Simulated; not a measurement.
**Li$_{3}$Pb: what symmetry allows forces and stress to be**

```
CELL_PARAMETERS angstrom
-2.33482 2.24311 3.20544
2.27188 -2.24311 3.16149
2.33482 2.24311 -3.20544
ATOMIC_POSITIONS crystal
Li 0.75408 0.25506 0.49859
Li 0.24353 0.74494 0.49902
Li 0.49645 0.50000 0.99645
Pb 0.00594 0.00000 0.00594
```

All numbers below come from an electronic-structure code, DFT PBE, scalar-relativistic, plane waves, PAW.

Settings: cutoff 420 eV, Γ-centred mesh 12×12×12 on the computed 4-atom cell, Gaussian smearing of 0.10 eV; no spin polarisation.

This distorted cell has space group C2, with 2 operations.

**Question.** Without a calculation: in which directions can each atom feel a force?

**Answer.** A force must be left unchanged by every operation that keeps its atom in place, so it lies in the space that those operations leave fixed. Atoms that the group maps onto each other feel forces of one size.
| atom | site symmetry | operations at the site | equivalent to atom | allowed force (Cartesian) |
| --- | --- | --- | --- | --- |
| Li1 | 1 | 1 | 1 | any direction |
| Li2 | 1 | 1 | 1 | any direction |
| Li3 | 2 | 2 | 3 | along (0.00, 1.00, 0.00) |
| Pb4 | 2 | 2 | 4 | along (0.00, 1.00, 0.00) |

That leaves 5 independent force components of 12, tied by 1 condition that the forces sum to zero, so 4 remain. A relaxation in this cell that keeps the symmetry moves the atoms in these directions alone.

**Question.** And the stress tensor?

**Answer.** It must be invariant under the point group, which leaves 4 independent components: yz, xy vanish.

**Question.** Do the computed values obey this?

**Answer.** Yes. Forces (eV/Å):
```
Li1 -0.032  0.055 -0.058
Li2  0.032  0.055  0.058
Li3  0.000  0.038  0.000
Pb4  0.000 -0.149  0.000
```

Stress (GPa, compression positive, xx yy zz yz xz xy): 3.52 5.28 4.62 0.00 0.76 0.00. The program imposes the same operations on density, forces and stress, so this confirms the analysis and is no independent test of the calculation.

Spin–orbit coupling is left out, which can shift energies with elements as heavy as these.

The PBE single point behind this (4 atoms in its input) took 89 s on one thread (processor not recorded). Command: `dft run input.yaml --threads 1 --pin off --max-ram 1331MiB --backend cpu --events-out ev --progress --plain --runs-dir out`. The program was a development build.
